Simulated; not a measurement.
**Bi2O3 — XPS core lines**

Cell: a COD entry, ions relaxed with PBE at fixed cell; a hole's nearest image is 8.7 Å away.

Space group I23 (No. 197); a = 10.0800 Å.

```
site  Wyckoff  site symmetry       x       y       z
 Bi1      24f              1  0.3400  0.1510  0.0401
 O13      24f              1  0.3320  0.0810  0.2455
 O25      12d            2..  0.2015  0.0000  0.0000
```

One atom of each set is listed; the run and its k-mesh use a cell of 30 atoms with edges of 8.73, 8.73, 8.73 Å.

Method: Kohn–Sham DFT, PBE, plane waves and PAW, scalar-relativistic, 420 eV cutoff, Γ-centred 3×3×3 k-points, fixed occupations.

Each value is a total-energy difference between the cell with one core hole and the ground state (ΔSCF), counted from the top of the valence band. The valence electrons get no spin in the cell with the hole, so they can't polarise against the unpaired core electron; that puts absolute values high, by some tenths of an eV and in some cases by about 1 eV. The periodic images are corrected with the calculated ε∞ = 7.48.

(1) What binding energies does the calculation give for Bi 4f, O 1s?

The program doubts some values: the potential far from the hole hasn't levelled off. Shifts between sites are good to a few tenths of an eV; absolute PBE values can be off by an eV or more, and the 3d and 4f lines of heavy atoms by several eV. Multiplets, satellites and widths aren't calculated.

The cell isn't at the calculated equilibrium (pressure 12 GPa in the ground-state run).

Results:

(1) 

```csv
line,atom,first shell,E_B (eV),shift from the lowest of its kind (eV),j = l + ½ / j = l − ½ (eV)
Bi 4f,1,4 O at 2.10–2.47 Å; also 1 O at 2.94 Å,158.0,–,155.8 / 161.0
O 1s,13,3 Bi at 2.10–2.47 Å; also 1 Bi at 2.94 Å,528.2,0.94,–
O 1s,25,"2 Bi at 2.11 Å, angle 97°",527.2,0.00,–
```

For p, d and f shells E_B is the weighted mean of the two lines, whose splitting comes from the free atom's Dirac orbitals.

Of two timed runs behind this (inputs of 30 atoms), the shorter took 2.6 min of wall time and the longer 6.7 min, on one thread of Intel Xeon 6975P-C (Granite Rapids). Launch command: `dft run input.yaml --threads 1 --pin off --max-ram 3072MiB --backend cpu --events-out ev --progress --plain --runs-dir out`. The hosts were shared with other jobs. The program was a development build.
